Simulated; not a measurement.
**ZrPt under strains and displacements**

Computed with an electronic-structure code, DFT PBEsol, scalar-relativistic, plane waves, PAW.

Settings: cutoff 420 eV, Γ-centred mesh 12×12×12 on the computed 2-atom cell, Gaussian smearing of 0.10 eV; no spin polarisation.

Reference cell:

```
CELL_PARAMETERS angstrom
3.31000 0.00000 0.00000
0.00000 3.31000 0.00000
0.00000 0.00000 3.31000
ATOMIC_POSITIONS crystal
Zr 0.50000 0.50000 0.50000
Pt 0.00000 0.00000 0.00000
```

Each variant moves atoms of this cell by the vectors given, if any (Å), and then applies a symmetric strain (tensor components, Cartesian axes). The reference cell isn't relaxed at this level. Energies are per atom at zero smearing, counted from the lowest variant. Pressure is positive in compression.

1. no strain; moves: Zr1 (-0.059, -0.065, -0.207)
2. strain (xx yy zz yz xz xy, %) 3.57 3.57 3.57 0.00 0.00 0.00
3. no strain; moves: Pt2 (0.159, 0.149, 0.305)
4. strain (xx yy zz yz xz xy, %) -1.32 -1.32 -1.32 0.00 0.00 0.00

```json
{"result": "A", "ΔE (meV/atom)": "28.9", "P (GPa)": "3.41", "largest force (eV/Å)": "0.90"}
{"result": "B", "ΔE (meV/atom)": "78.6", "P (GPa)": "-14.85", "largest force (eV/Å)": "0.00"}
{"result": "C", "ΔE (meV/atom)": "0.0", "P (GPa)": "8.76", "largest force (eV/Å)": "0.00"}
{"result": "D", "ΔE (meV/atom)": "126.6", "P (GPa)": "8.77", "largest force (eV/Å)": "1.71"}
```

Problem. Which variant gave which result?

Solution. A is 1, B is 2, C is 4, D is 3.

Spin–orbit coupling is left out, which can shift energies with elements as heavy as these.

Timing: 4 timed runs behind this (PBEsol single point; inputs of 2 atoms) needed 6.7 s to 2 min of wall time each, on one thread (processor not recorded). Launch command: `dft run input.yaml --threads 1 --pin off --max-ram 1331MiB --backend cpu --events-out ev --progress --plain --runs-dir out`. The program was a development build.
